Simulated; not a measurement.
How the vibrations of Si change with volume

Computed with an electronic-structure code, DFT PBEsol, scalar-relativistic, plane waves, PAW. Plane waves to 420 eV; Γ-centred k mesh 12×12×12; fixed occupations. No spin polarisation. Phonons by linear response, acoustic sum rule imposed.

Relaxed structure:
Space group Fd-3m:1 (No. 227). a = 5.434 Å, b = 5.434 Å, c = 5.434 Å, α = 90.00°, β = 90.00°, γ = 90.00°
```tsv
atom	site	symmetry	x	y	z
Si	8a	-43m	0.5000	0.0000	0.5000
```

Cells at 0.98 and 1.02 times the equilibrium volume were relaxed in shape and atoms as far as symmetry leaves them free; γ = −d ln ν / d ln V, modes matched by rank.

(1) Give the optical frequencies at Γ without the LO field (cm⁻¹) at the three volumes and the mode Grüneisen parameters.

(2) What pressures hold the two strained cells, and what bulk modulus follows?

(3) How does the gap respond?

(4) And the dielectric constants (a third of the trace)?

## Answers

(1)
```json
{"0.98 V": "519", "V": "509", "1.02 V": "499", "γ": "0.99", "degeneracy": "3"}
```

(2) 1.99 GPa at 0.98 V and -1.77 GPa at 1.02 V, so B = −dP/d ln V ≈ 94 GPa.

(3) It is 0.43, 0.46 and 0.50 eV at 0.98, 1 and 1.02 V: dE_g/d ln V = 1.8 eV.

(4) ε∞: 13.22, 13.29, 13.38; ε0: 13.2, 13.3, 13.4, in order of rising volume.

Cost: 6 runs of about 1.5 core-minutes in all, on Intel Xeon 6975P-C (Granite Rapids) (shared hosts).